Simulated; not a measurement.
Runs of the program on NiTe2 (Melonite). It takes space group P-3m1 (No. 164, trigonal). The conventional cell has a = 3.861 Å, b = 3.861 Å, c = 5.297 Å, α = 90.00°, β = 90.00°, γ = 120.00°. Te (site symmetry 3m) is surrounded by 3 Ni at 2.59 Å. Ni (site symmetry -3m) is surrounded by 6 Te at 2.59 Å.

```csv
task,level,cell,k mesh,points for each segment of the path,atoms under strain,mesh quality,gap on the mesh (eV),pressure (GPa),moment (μB),relaxed volume (Å³/atom)
relaxation of cell and atoms,BLYP+D3(BJ),relaxed,8 × 8 × 5,-,-,not flagged,-,0.0,0.00,(a)
relaxation of cell and atoms,BLYP+D4,relaxed,8 × 8 × 5,-,-,not flagged,none,0.0,0.00,22.64
phonons,LDA,as given,6 × 6 × 4,-,-,not flagged,none,-,0.00,-
relaxation of cell and atoms,PBEsol+D3(BJ),relaxed,8 × 8 × 5,-,-,not flagged,none,0.0,0.00,20.71
relaxation of cell and atoms,revPBE+D4,relaxed,8 × 8 × 5,-,-,not flagged,-,0.0,0.00,21.49
band structure,HSEsol,as given,4 × 4 × 3,4,-,coarse,none,-3.0,0.42,-
relaxation of cell and atoms,PBEsol+D4,relaxed,8 × 8 × 5,-,-,not flagged,-,0.0,0.00,(c)
elastic constants,LDA,as given,6 × 6 × 4,-,relaxed,not flagged,none,(b),0.00,-
```

Alike in all rows: potentials or basis built-in PAW; spin collinear, ferromagnetic start; cutoff (eV) 420; smearing fermi-dirac 0.05 eV.

Q: Fill in the values left out.

A: (a) 22.13; (b) -4.1; (c) 21.12.

Caveats: some runs use coarse meshes; the PAW data sets come from PBE, with cores solved anew for the run's functional, which leaves a small shift of forces and pressure; the plane-wave basis is chosen anew once the cell has moved, so the energies of steps on either side of that aren't comparable (some runs); the starting moments weren't kept (some runs); pairwise dispersion overbinds metals, which lowers pressure and volume (some runs); the magnetic or orbital state may not be the lowest (some runs); spin-orbit coupling is left out, which moves the levels of the heavy elements (some runs); a cell with one magnetic atom can't hold antiferromagnetic order, which such compounds often take (some runs).

A k mesh can miss the band edges, and the runs leave out spin-orbit coupling on Te.

A gap of «none» marks a metal or a gap under the smearing width.

Runs at the PBE level aren't shown here.

Run times: 8 timed runs behind this took 22 s to 3.3 min of wall time each (median 33 s), on 2 threads of Intel Xeon 6975P-C (Granite Rapids) or Intel Xeon Platinum 8488C (Sapphire Rapids). For example: PBEsol+D3(BJ) cell relaxation (3 atoms), 22 s; PBEsol+D4 cell relaxation (3 atoms), 24 s; LDA phonon run, 31 s; revPBE+D4 cell relaxation (3 atoms), 36 s; LDA elastic-constant run (3 atoms), 39 s; HSEsol band structure (3 atoms), 3.3 min. Launch command: `dft run input.yaml --threads 2 --pin off --max-ram 5632MiB --backend cpu --events-out ev --progress --plain --runs-dir out`. This isn't a like-for-like benchmark. The hosts were shared, and the program was a development build.
